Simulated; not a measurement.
Input and command of a calculation (plane waves; scalar-relativistic PAW potentials unless the input names others):

```yaml
crystal:
  lattice:
    - [3.9063420009, 0.0207145051, -0.0157327767]
    - [0.0207145051, 3.8600601062, -0.0028578832]
    - [-0.0224173084, -0.0040721387, 5.4296229998]
  atoms:
    - { symbol: "Y", position: [0.467946428, -0.016468271, 0.675420592] }
    - { symbol: "Y", position: [-0.0459580118, 0.5422785176, 0.3015432612] }
    - { symbol: O, position: [0.0380548789, 0.0336032228, 0.5281438763] }
    - { symbol: O, position: [0.4675549434, 0.4986329318, 0.4854959922] }
    - { symbol: F, position: [0.4951263295, 0.4584466544, -0.0056428749] }
    - { symbol: F, position: [0.077275432, -0.0164930556, 0.0150391533] }
basis:
  ecutwfc: "33.1 Ry"
kpoints:
  mp_grid: { grid: [6, 6, 4] }
hamiltonian:
  xc: pbe
scf:
  occupations: { method: gaussian, width: 0.05 }
  n_extra_bands: 16
output:
  forces: true
  eigenvalues: true
  stress: true
```

```bash
dft run input.yaml --threads 1 --pin off --max-ram 2560MiB --backend cpu --events-out ev --progress --plain --runs-dir out
```

Abridged log:
```
scf.n_extra_bands = 16 over 24 filled bands (N_el = 48.0): the run solves 40 bands
Pseudopotentials: kind: paw
Pseudopotential: Y, paw, valence charge 11, recommended cutoff 420 eV (normal)
Pseudopotential: O, paw, valence charge 6, recommended cutoff 420 eV (normal)
Pseudopotential: F, paw, valence charge 7, recommended cutoff 420 eV (normal)
Functional definition: PBE
Crystal: 6 atoms, lattice volume = 81.868 Å³
Basis set: ecut = 450.34844237 eV, 1785 PW (Γ), exchange–correlation on 60×54×80 points (8 copies of the dense FFT grid, shifted against one another)
Bands: 40, of which v1, the nominal top of the filled ones, is band 24 counted from 1 (23 counted from 0)
Symmetry: 1 space group operations
Space group: P1 (ITA 1), of the structure as read, at distance tolerance 4.3e-5 Å
k-points: 76 of 144 (time reversal used)
Initial density: superposition of atomic densities (neutral atoms: chi_scale 0, normalization atom), corrected by the library's trained network
Initial wavefunctions: pseudopotential atomic-orbital guess
Functional: x = pbe(κ = 0.804, μ = 0.21951497), c = pbe(β = 0.06672455)
SCF iter   1: F=—  HF=-10459.971695 eV  |F-HF|=—  |Δ(HF+E_count)|=         —  Δρ=2.38e-3  dr2=3.25e-3  ethr=1.77e-3  ⟨swp⟩=5.9  Hψ=12953  notcnv=0  defer=194
SCF iter   2: F=—  HF=-10459.970293 eV  |F-HF|=—  |Δ(HF+E_count)|=   1.40e-3  Δρ=1.24e-3  dr2=6.55e-4  ethr=6.78e-6  ⟨swp⟩=2.1  Hψ=5296  notcnv=0  defer=374
SCF iter   3: F=—  HF=-10459.970624 eV  |F-HF|=—  |Δ(HF+E_count)|=   3.30e-4  Δρ=5.65e-4  dr2=1.95e-4  ethr=1.36e-6  ⟨swp⟩=2.0  Hψ=3462  notcnv=0  defer=374
SCF iter   4: F=—  HF=-10459.970773 eV  |F-HF|=—  |Δ(HF+E_count)|=   1.50e-4  Δρ=1.40e-4  dr2=1.43e-5  ethr=4.05e-7  ⟨swp⟩=2.2  Hψ=3703  notcnv=0  defer=374
SCF iter   5: F=—  HF=-10459.970779 eV  |F-HF|=—  |Δ(HF+E_count)|=   5.05e-6  Δρ=7.09e-5  dr2=2.79e-6  ethr=2.99e-8  ⟨swp⟩=2.0  Hψ=3459  notcnv=0  defer=374
SCF iter   6: F=—  HF=-10459.970780 eV  |F-HF|=—  |Δ(HF+E_count)|=   1.85e-6  Δρ=3.13e-5  dr2=6.07e-7  ethr=5.81e-9  ⟨swp⟩=2.0  Hψ=4070  notcnv=0  defer=374
SCF iter   7: F=-10459.970781 eV  HF=-10459.970781 eV  |F-HF|=6.43e-8  |Δ(HF+E_count)|=   1.17e-7  Δρ=8.18e-6  dr2=4.87e-8  ethr=2.08e-10  ⟨swp⟩=9.0  Hψ=14497  notcnv=0
SCF 1 converged in 7 iterations: F = -10459.970781 eV  dr2 = 4.87e-8
SCF converged after 7 iterations
Free energy (F): -10459.970781 eV
Harris-Foulkes:  -10459.970781 eV  (|F-HF|=6.43e-8)
Internal energy: -10459.970781 eV  (E = F + TS)
E sigma→0 (E₀):  -10459.970781 eV
Fermi energy:    9.884372 eV
--- Forces (eV/Å), atoms counted from 1 ---
  atom   1  Y      4.08278570     0.79059133     5.31160226
  atom   2  Y      1.23263199    -0.93972158    -2.15695789
  atom   3  O     -6.24970180    -0.33926742    -3.06127486
  atom   4  O      0.90423163     0.39688899    -0.49093482
  atom   5  F      0.91074660     0.43009326    -0.14685836
  atom   6  F     -0.88068026    -0.33857341     0.54424577
--- Stress (GPa, compression-positive) ---
       18.531975      -1.761012       4.783994
       -1.761011       5.630122       1.916926
        4.783993       1.916925       8.498319
  P = ⅓ Tr σ = 10.8868 GPa (108.868 kbar)
```

Apart from outputs, the input differs from a reference run on usual settings in scf.n_extra_bands: not typed → 16; basis.ecutwfc: 420 → "33.1 Ry". The reference, at the same geometry (not necessarily relaxed), gave pressure 10.88 GPa, largest force 6.967 eV/Å, gap on the mesh 5.12 eV. This run converged in 7 SCF iterations (reference: 7) with an energy at zero smearing 2.66 meV/atom below the reference's, pressure 10.89 GPa, largest force 6.967 eV/Å, gap on the mesh 5.12 eV.

Time: 10 s on 1 thread of Intel(R) Xeon(R) 6975P-C (Granite Rapids), on a shared host, peak memory 0.52 GiB.